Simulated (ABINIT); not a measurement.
Crystal: SnAs.

```
Sn As
1.0
     0.00000    2.84050    2.84050
     2.84050    0.00000    2.84050
     2.84050    2.84050    0.00000
Sn As
1 1
Direct
  0.00000 0.00000 0.00000
  0.50000 0.50000 0.50000
```

Base run:

- Program: ABINIT 10.8.3 (patched build)
- Functional: HCTH407
- Potentials or basis: JTH PAW PBE v2.0
- Cutoff: 599 eV
- k mesh: 8 × 8 × 8
- Occupations: fermi-dirac, width 0.05 eV
- Spin: no spin polarisation

Its results: band gap on the k mesh none (metal or under the smearing width); pressure 6.0 GPa.

Q: After a change of settings the same cell gave: band gap on the k mesh none (metal or under the smearing width); pressure 0.1 GPa. Which change was it?
A. functional from HCTH407 to r2SCAN; cutoff from 599 eV to 707 eV; fine-grid cutoff from 1197.3 eV to 1306.15 eV
B. functional from HCTH407 to SOGGA
C. functional from HCTH407 to WC; spin from no spin polarisation to spin-orbit coupling, no magnetisation
D. functional from HCTH407 to RPBE

A: B.

Caveats: the PAW data sets were made with another functional, which shifts forces and pressure a little; spin-orbit coupling is left out, which moves the levels of the heavy elements.

Time and hardware: 9 timed runs behind this (inputs of 2 atoms) needed 96 s to 9.2 min of wall time each (median 2.1 min), on one thread of Arm Neoverse V2. For example: WC band structure, 96 s; SOGGA band structure, 2 min; r2SCAN band structure, 7.3 min; SCAN band structure, 9.2 min. This isn't a like-for-like benchmark. The hosts were shared, so the times are rough.
